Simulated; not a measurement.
Geometry optimisation: input, command and trajectory.

```yaml
crystal:
  lattice:
    - [5.0226199491, 0.0, 0.0]
    - [-2.5113099745, 4.3497164695, 0.0]
    - [0.0, 0.0, 4.06191274]
  atoms:
    - { symbol: Ga, position: [0.66666667, 0.33333333, 0.25] }
    - { symbol: Ga, position: [0.33333333, 0.66666667, 0.75] }
    - { symbol: Ni, position: [0.32832259, 0.1641613, 0.75], spin: 0.23 }
    - { symbol: Ni, position: [0.8358387, 0.1641613, 0.75], spin: 0.23 }
    - { symbol: Ni, position: [0.8358387, 0.67167741, 0.75], spin: 0.23 }
    - { symbol: Ni, position: [0.67167741, 0.8358387, 0.25], spin: 0.23 }
    - { symbol: Ni, position: [0.1641613, 0.8358387, 0.25], spin: 0.23 }
    - { symbol: Ni, position: [0.1641613, 0.32832259, 0.25], spin: 0.23 }
basis:
  ecutwfc: 420
kpoints:
  mp_grid: { grid: [6, 6, 4] }
hamiltonian:
  xc: pbe
scf:
  occupations: { method: gaussian, width: 0.1 }
  lower_state_search: "off"
output:
  forces: true
  stress: true
  eigenvalues: true
  populations: true
magnetization:
  spin_polarized: true
relax:
  adjacent_minimum: "off"
  f_tol: 0.04
  max_steps: 70
  cell: { stress_tol: 0.4 }
```

```bash
dft run input.yaml --threads 1 --pin off --max-ram 2560MiB --backend cpu --events-out ev --progress --plain --runs-dir out
```

Method: DFT PBE, scalar-relativistic, plane waves, PAW.

Of 4 frames 4 are shown, positions in Å and forces in eV/Å; the SCF threshold varies from step to step. Steps run on the plane waves of an earlier cell, with a Pulay correction in the pressure. The basis is chosen afresh for the last frame, the zero of the energies, and at times for earlier ones too; energy and pressure step there, also at an unchanged geometry.

```xyz
8
Lattice="5.0226 0.0000 0.0000 -2.5113 4.3497 0.0000 0.0000 0.0000 4.0619" Properties=species:S:1:pos:R:3:forces:R:3 pbc="T T T" step=1 free_energy_over_end_meV_per_atom=9.50 pressure_GPa=7.36
Ga    2.5113    1.4499    1.0155    0.0000    0.0000    0.0000
Ga    0.0000    2.8998    3.0464    0.0000    0.0000    0.0000
Ni    1.2368    0.7141    3.0464    0.0709    0.0409    0.0000
Ni    3.7858    0.7141    3.0464   -0.0709    0.0409    0.0000
Ni    2.5113    2.9216    3.0464    0.0000   -0.0819    0.0000
Ni    1.2745    3.6357    1.0155   -0.0709   -0.0409    0.0000
Ni   -1.2745    3.6357    1.0155    0.0709   -0.0409    0.0000
Ni    0.0000    1.4281    1.0155    0.0000    0.0819    0.0000
8
Lattice="5.0600 0.0000 0.0000 -2.5300 4.3821 0.0000 0.0000 0.0000 4.0838" Properties=species:S:1:pos:R:3:forces:R:3 pbc="T T T" step=2 free_energy_over_end_meV_per_atom=2.09 pressure_GPa=3.22
Ga    2.5300    1.4607    1.0209    0.0000    0.0000    0.0000
Ga    0.0000    2.9214    3.0628    0.0000    0.0000    0.0000
Ni    1.2463    0.7196    3.0628    0.0467    0.0270    0.0000
Ni    3.8137    0.7196    3.0628   -0.0467    0.0270    0.0000
Ni    2.5300    2.9430    3.0628    0.0000   -0.0539    0.0000
Ni    1.2837    3.6625    1.0209   -0.0467   -0.0270    0.0000
Ni   -1.2837    3.6625    1.0209    0.0467   -0.0270    0.0000
Ni    0.0000    1.4391    1.0209    0.0000    0.0539    0.0000
8
Lattice="5.0909 0.0000 0.0000 -2.5455 4.4089 0.0000 0.0000 0.0000 4.0994" Properties=species:S:1:pos:R:3:forces:R:3 pbc="T T T" step=3 free_energy_over_end_meV_per_atom=0.17 pressure_GPa=0.20
Ga    2.5455    1.4696    1.0249    0.0000    0.0000    0.0000
Ga    0.0000    2.9392    3.0746    0.0000    0.0000    0.0000
Ni    1.2553    0.7248    3.0746    0.0108    0.0062    0.0000
Ni    3.8356    0.7248    3.0746   -0.0108    0.0062    0.0000
Ni    2.5455    2.9593    3.0746    0.0000   -0.0124    0.0000
Ni    1.2901    3.6841    1.0249   -0.0108   -0.0062    0.0000
Ni   -1.2901    3.6841    1.0249    0.0108   -0.0062    0.0000
Ni    0.0000    1.4495    1.0249    0.0000    0.0124    0.0000
8
Lattice="5.0909 0.0000 0.0000 -2.5455 4.4089 0.0000 0.0000 0.0000 4.0994" Properties=species:S:1:pos:R:3:forces:R:3 pbc="T T T" step=4 free_energy_over_end_meV_per_atom=0.00 pressure_GPa=0.19
Ga    2.5455    1.4696    1.0249    0.0000    0.0000    0.0000
Ga    0.0000    2.9392    3.0746    0.0000    0.0000    0.0000
Ni    1.2553    0.7248    3.0746    0.0107    0.0062    0.0000
Ni    3.8356    0.7248    3.0746   -0.0107    0.0062    0.0000
Ni    2.5455    2.9593    3.0746    0.0000   -0.0124    0.0000
Ni    1.2901    3.6841    1.0249   -0.0107   -0.0062    0.0000
Ni   -1.2901    3.6841    1.0249    0.0107   -0.0062    0.0000
Ni    0.0000    1.4495    1.0249    0.0000    0.0124    0.0000
```

The run took 2.4 min on 1 thread of Arm Neoverse V1 (shared host), peak memory 0.56 GiB.

The k mesh is coarse.